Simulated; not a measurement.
The system is YAu.

```
CELL_PARAMETERS angstrom
3.55900 0.00000 0.00000
0.00000 3.55900 0.00000
0.00000 0.00000 3.55900
ATOMIC_POSITIONS crystal
Au 0.00000 0.00000 0.00000
Y 0.50000 0.50000 0.50000
```

Base run:

* Program: an electronic-structure code
* Functional: RPBE
* Potentials or basis: all-electron LAPW, scalar-relativistic
* Cutoff: 194 eV (chosen from the basis error)
* Basis error allowed: 0.001 eV/atom
* k mesh: 8 × 8 × 8
* Occupations: gaussian, width 0.05 eV
* Spin: no spin polarisation

Its results: band gap on the k mesh none (metal or under the smearing width); pressure 5.9 GPa.

Q: The run is repeated on the same cell with these changes: functional from RPBE to PBEsol; occupations from gaussian, width 0.05 eV to gaussian, width 0.02 eV. What comes out?

A: Band gap on the k mesh none (metal or under the smearing width); pressure -1.1 GPa.

Wall times with 2 atoms in the input: PBEsol single point, 13 s; RPBE single point, 15 s. They ran on one thread of Arm Neoverse V2. The times give a sense of scale, and aren't a controlled comparison. The hosts were shared, so the times are rough. The program was a development build.
